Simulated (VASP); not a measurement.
Write the native input for VASP 6.6.1 that does the following.

```yaml
Task: relaxation of shape and atoms at fixed volume
Functional: LDA
Potentials_or_basis: VASP PAW LDA potentials, release 64 (Si, O)
Cutoff: 600 eV
k_mesh: 6 × 6 × 5
Occupations: gaussian, width 0.03 eV
Spin: no spin polarisation
Further_INCAR_settings: ALGO = Normal; EDIFF = 1e-07; IBRION = 2; EDIFFG = -0.01; NSW = 40; ISIF = 4
```

The structure of SiO2 (Quartz) lies in POSCAR:

```
SiO2                                    
1.0
    4.9270672362     -0.0000000000      0.0000000000
   -2.4635336181      4.2669653928      0.0000000000
    0.0000000000     -0.0000000000      5.4362414877
  Si              O             
     3     6
Direct
     0.5361353412048434    0.0000000000000000    0.3333333332999970
     1.0000000000000000    0.5361353412048434    0.6666666667000030
     0.4638646587951565    0.4638646587951565    0.0000000000000000
     0.1336898829254788    0.4110253287433281    0.8885982588750425
     0.5889746712566718    0.7226645541821508    0.2219315921750394
     0.2773354458178492    0.8663101170745212    0.5552649255750455
     0.4110253287433281    0.1336898829254788    0.1114017411249576
     0.7226645541821508    0.5889746712566718    0.7780684078249605
     0.8663101170745212    0.2773354458178492    0.4447350744249547
```

The cell isn't the ideal one: a relaxed cell with its volume scaled by 1.04.

These files were run (other wordings do the same):

INCAR

```
SYSTEM = SiO2
ALGO = Normal ; EDIFF = 1E-7
EDIFFG = -0.01 ; ENCUT = 600
GGA = CA ; IBRION = 2
ISIF = 4 ; ISMEAR = 0
KPAR = 4 ; LASPH = .TRUE.
LCHARG = .FALSE. ; LREAL = .FALSE.
LWAVE = .FALSE. ; NELM = 80
NSW = 40 ; PREC = Accurate
SIGMA = 0.03
```

KPOINTS

```
k-points
0
G
  6 6 5
  0 0 0
```

Potentials or basis: VASP PAW LDA potentials, release 64 (Si, O).

Run with:

```sh
$ cat potpaw_LDA.64/Si/POTCAR potpaw_LDA.64/O/POTCAR > POTCAR
$ mpirun -np 4 vasp_std > vasp.out
```

Results of the run:

```json
{
 "Energy gained by relaxing": "9.6 meV/atom",
 "Ionic steps": "15",
 "Pressure after relaxing": "-1.3 GPa",
 "Largest force after relaxing": "0.008 eV/Å",
 "Band gap on the k mesh": "5.70 eV, indirect (least direct gap 6.03 eV)"
}
```

Caveat: an odd mesh through Γ misses points on the zone boundary, where band edges often lie.

Wall time 4.3 min on 4 MPI ranks on AMD EPYC 7R13 Processor (Zen 3), with other jobs on the host, peak memory 0.23 GiB a rank.
